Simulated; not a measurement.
# SrCl₂: stiffness from a series of strains

```
CELL_PARAMETERS angstrom
0.00000 3.48550 3.48550
3.48550 0.00000 3.48550
3.48550 3.48550 0.00000
ATOMIC_POSITIONS crystal
Sr 0.00000 0.00000 0.00000
Cl 0.25000 0.25000 0.25000
Cl 0.75000 0.75000 0.75000
```

Atoms are numbered in the order listed.

The conventional cell has a = 6.971 Å, b = 6.971 Å, c = 6.971 Å, α = 90.00°, β = 90.00°, γ = 90.00°. Sr (atom 1) is surrounded by 8 Cl at 3.02 Å. Cl (atom 2) is surrounded by 4 Sr at 3.02 Å.

The cell comes from COD entry 1541509, which wasn't checked; take it as a given geometry.

Method: DFT, LDA, all-electron LAPW, scalar-relativistic.

The runs use a Γ-centred 8×8×8 k mesh, Fermi–Dirac smearing of 0.01 eV, basis error target 1 meV/atom, no spin polarisation.

The strain is applied along the Cartesian axes of the cell as listed (γ is the engineering shear, twice εxy = εyz = εzx). Fractional coordinates are held (clamped ions).

σ is the change of stress from the unstrained cell, whose pressure is -2.77 GPa (positive in compression); in σ tension is positive, so slopes are stress–strain coefficients at that pressure.

Only quantities that a quadratic follows smoothly over the whole series are listed; rougher ones are left out.

| γ | σxy (GPa) |
| --- | --- |
| -0.0200 | -0.30 |
| 0.0000 | 0.00 |
| 0.0100 | 0.12 |
| 0.0200 | 0.22 |

(1) Fit the series and read off the stiffness at zero strain.

(2) One run, at γ = -0.0100, is withheld. Predict its row.

Results:

(1) Least-squares fits y = p0 + p1 x + p2 x² to the rows give σxy (GPa): p1 = 13, p2 = -100. So C44 (clamped ions) = 13 GPa.

(2) The fits give -0.14; the run gave -0.14.

Time and hardware: 5 timed runs behind this (inputs of 3 atoms) took 23 to 30 s of wall time each (median 29 s), on one thread of Arm Neoverse V1. Launch command: `dft run input.yaml --threads 1 --pin off --max-ram 4096MiB --backend cpu --events-out ev --progress --plain --runs-dir out`. The hosts were shared, so the times are rough. The program was a development build.
